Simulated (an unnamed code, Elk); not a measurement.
# Convergence of AlRu

```
Al Ru
1.0
     2.99160    0.00000    0.00000
     0.00000    2.99160    0.00000
     0.00000    0.00000    2.99160
Al Ru
1 1
Direct
  0.00000 0.00000 0.00000
  0.50000 0.50000 0.50000
```

Atoms are numbered in the order listed.

The cell is COD entry 1527371, as deposited and not checked against the literature; nothing was relaxed.

Spin polarisation is left out, and whether a magnetic state lies lower isn't shown here.

Sphere radii of the base run: Al 2.06, Ru 2.44 bohr.

Method: DFT, PBE, all-electron APW+lo, Dirac cores, scalar-relativistic bands in Elk 11.2.3 with local patches.

Settings: a Γ-centred 10×10×10 k mesh, Fermi–Dirac smearing of 0.0816 eV, R·Kmax = 8 on the mean sphere radius, lmax = 10, no spin polarisation; Elk's stock basis has no local orbital for empty d or f shells, so empty levels can lie too high; the unnamed code's LAPW agrees with Elk's plain run of this crystal in finding no gap (where the two part, Elk's levels and gaps are left out). One setting is then changed at a time.

| basis extension | free energy less the base's (meV/atom) | Al1 1s below the Fermi level (eV) | charge in the sphere of Al1 (e) | loops | basis size at Γ |
| --- | --- | --- | --- | --- | --- |
| as above (base) | 0.0 | 1504.89 | 11.090 | 18 | 175 |
| nxlo = 1 | -17.8 | 1504.84 | 11.096 | 18 | 187 |
| conduction local orbitals added | ? | 1504.86 | 11.093 | 18 | 300 |
| nxoapwlo = 1 (LAPW in place of APW) | -11.9 | 1504.80 | 11.097 | 18 | 175 |
| nxlo = 2 with conduction local orbitals | -20.8 | 1504.83 | 11.097 | 18 | 328 |
| linearisation energies follow the Fermi level | ? | 1504.85 | 11.096 | 19 | 175 |

(1) Fill in "free energy less the base's (meV/atom)" for the row "conduction local orbitals added".

(2) What belongs in the row "linearisation energies follow the Fermi level", column "free energy less the base's (meV/atom)"?

Answers

(1) -9.0.

(2) -10.3.

Wall-clock times with 2 atoms in the input: unnamed code, 16 s, on one thread of Arm Neoverse N1 (where recorded). The times give a sense of scale. Some hosts were shared, so the times are rough. The unnamed code was a development build.
